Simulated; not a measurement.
ZrCu: course of a relaxation

These are results of an electronic-structure code, DFT r2SCAN, scalar-relativistic, plane waves, PAW, not measurements. (500 eV cutoff, 12×12×10 k-mesh, Gaussian smearing of 0.10 eV, no spin polarisation)

What was changed in CuSn: Sn → Zr on all its sites, cell and atoms relaxed.

Command:

```bash
dft run input.yaml --threads 1 --pin off --max-ram 2560MiB --backend cpu --events-out ev --progress --plain --runs-dir out
```

Input:

```yaml
crystal:
  lattice:
    - [4.2514978873, 0.0, 0.0]
    - [-2.1257489436, 3.6819051745, 0.0]
    - [0.0, 0.0, 4.7598102851]
  atoms:
    - { symbol: Cu, position: [0.0, 0.0, 0.0] }
    - { symbol: Cu, position: [0.0, 0.0, 0.5] }
    - { symbol: Zr, position: [0.3333333333, 0.6666666667, 0.25] }
    - { symbol: Zr, position: [0.6666666667, 0.3333333333, 0.75] }
basis:
  ecutwfc: 500
kpoints:
  mp_grid: { grid: [12, 12, 10] }
hamiltonian:
  xc: r2scan
scf:
  occupations: { method: gaussian, width: 0.1 }
output:
  forces: true
  stress: true
  eigenvalues: true
  write_density: true
  write_potential: true
  elf: true
  volumetric_format: npy
relax:
  adjacent_minimum: "off"
  f_tol: 0.01
  max_steps: 60
  cell: { stress_tol: 0.1 }
```

F is the free energy. Steps run on the plane waves of an earlier cell, but the last one, and at times one on the way, on a freshly chosen basis, so a repeated geometry can differ a little in energy.

Steps:

| step | F − F(1) (eV) | largest force component (eV/Å) | V (Å³/atom) | P (GPa) |
| --- | --- | --- | --- | --- |
| 1 | 0.0000 | 0.000 | 18.627 | 0.10 |
| 2 | -0.0017 | 0.000 | 18.708 | -0.41 |
| 3 | -0.0030 | 0.000 | 18.563 | 0.47 |
| 4 | -0.0037 | 0.000 | 18.640 | -0.01 |
| 5 | -0.0038 | 0.000 | 18.640 | -0.01 |

Relaxed structure:

```
CELL_PARAMETERS angstrom
4.27992 0.00000 0.00000
-2.13996 3.70652 0.00000
0.00000 0.00000 4.70002
ATOMIC_POSITIONS crystal
Cu 0.00000 0.00000 0.00000
Cu 0.00000 0.00000 0.50000
Zr 0.33333 0.66667 0.25000
Zr 0.66667 0.33333 0.75000
```

Symmetry: P6_3/mmc, No. 194, hexagonal system. Conventional cell: a = 4.280 Å, b = 4.280 Å, c = 4.700 Å, α = 90.00°, β = 90.00°, γ = 120.00°. Around Cu (site symmetry -3m) lie 2 Cu at 2.35 Å. Zr (site symmetry -6m2) is surrounded by 6 Cu at 2.74 Å.

The run converged. The run took 100 s on 1 thread of Intel(R) Xeon(R) 6975P-C (Granite Rapids), on a shared host, peak memory 0.81 GiB.